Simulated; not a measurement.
A 3-atom cell of CdBr₂ started from a crystallographic database (r2SCAN+rVV10 geometry), in the program:

```cif
data_structure
_symmetry_space_group_name_H-M 'R-3m:H'
_symmetry_Int_Tables_number 166
_cell_length_a 3.9811
_cell_length_b 3.9811
_cell_length_c 18.8484
_cell_angle_alpha 90.000
_cell_angle_beta 90.000
_cell_angle_gamma 120.000
_cell_volume 258.71
loop_
_atom_site_label
_atom_site_type_symbol
_atom_site_symmetry_multiplicity
_atom_site_Wyckoff_symbol
_atom_site_fract_x
_atom_site_fract_y
_atom_site_fract_z
_atom_site_occupancy
Cd1 Cd 3 a 0.00000 0.00000 0.00000 1
Br1 Br 6 c 0.33333 0.66667 0.91691 1
```

G0W0@r2SCAN with 324 empty bands, a screening cutoff of 140 eV and a 4×4×4 mesh (PAW, contour deformation) gives 4.793 eV over the mesh points, from an r2SCAN gap of 3.481 eV; it sums over 341 bands with 337 plane waves in the screening and a wave cutoff of 500 eV. G0W0 here is at a finite number of bands, screening cutoff and k mesh, not at the basis limit. No spin polarisation and no zero-point or thermal motion.

(1) Another run gave a Kohn-Sham gap of 3.481 eV and a G0W0 gap of 4.810 eV, summing over 341 bands with 337 plane waves in the screening and a wave cutoff of 500 eV. What was changed?

(2) Estimate the gap with starting point HSE06, with them a wave cutoff of 420 eV.

(3) Estimate the gap with empty bands 140, screening cutoff 80 eV.

(4) Estimate the gap with starting point LDA, with them a wave cutoff of 420 eV.

Answers

(1) Frequency model Godby-Needs pole. Only the quasiparticle gap differs.

(2) 5.055 eV (+0.262 eV), from a Kohn-Sham gap of 4.066 eV.

(3) 4.693 eV (-0.100 eV), from a Kohn-Sham gap of 3.481 eV.

(4) 4.249 eV (-0.544 eV), from a Kohn-Sham gap of 2.527 eV.

The runs are scalar-relativistic, without spin-orbit coupling.

With a shallow d shell on the cation, G0W0 converges slowly in bands and cutoff, so these values are in doubt.

Timing: 5 timed runs behind this (inputs of 3 atoms) took 86 s to 7.1 min of wall time each (median 5.1 min), on 2 threads of Arm Neoverse V2. Launch command: `dft run input.yaml --threads 2 --pin off --max-ram 3686MiB --backend cpu --events-out ev --progress --plain --runs-dir out`. The hosts were shared, so the times are rough. The program was a development build.
